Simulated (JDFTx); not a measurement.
PrP under changes of volume

One of the cells (25.412 Å³/atom); the others are scaled copies at fixed shape and fractional positions:

```
Pr P
1.0
     0.00000    2.94000    2.94000
     2.94000    0.00000    2.94000
     2.94000    2.94000    0.00000
Pr P
1 1
Direct
  0.50000 0.50000 0.50000
  0.00000 0.00000 0.00000
```

- Program: JDFTx 1.7.0 (patched build)
- Functional: PBE
- Potentials or basis: PseudoDojo-SR-PBE-0.4 3+ lanthanide files (Pr) + PseudoDojo-SR-PBE-0.5-standard (P) with smoothed tails
- Cutoff: 680 eV
- Density cutoff: 5442 eV
- k mesh: 8 × 8 × 8
- Occupations: fermi-dirac, width 0.05 eV
- Spin: no spin polarisation

```csv
volume (Å³/atom),energy over the lowest point (meV/atom),pressure (GPa)
23.887,58.37,8.6
24.396,34.52,6.4
24.904,17.34,4.4
25.412,6.22,2.6
25.920,?,?
26.429,0.00,-0.5
26.937,3.92,-1.9
```

Task: What does the run at 25.920 Å³/atom give?

Result: Energy over the lowest point 0.61 meV/atom; pressure 1.0 GPa.

Worked out: A Birch-Murnaghan fit of order 3 (a polynomial in V^(-2/3)) to the other rows has its minimum at 26.24 Å³/atom with B0 = V·E''(V) = 77 GPa and B' = 3.9. It gives 0.61 meV/atom at 25.920 Å³/atom, against the run's 0.61, and -dE/dV = 1.0 GPa, against 1.0.

Energies are extrapolated to zero smearing.

Timing: 7 timed runs behind this (PBE equation of state; inputs of 2 atoms) took 70 to 87 s of wall time each (median 70 s), on one thread of Arm Neoverse N1. Launch command: `jdftx -c 1 -i PrP.in -o PrP.out`. The hosts were shared, so the times are rough.
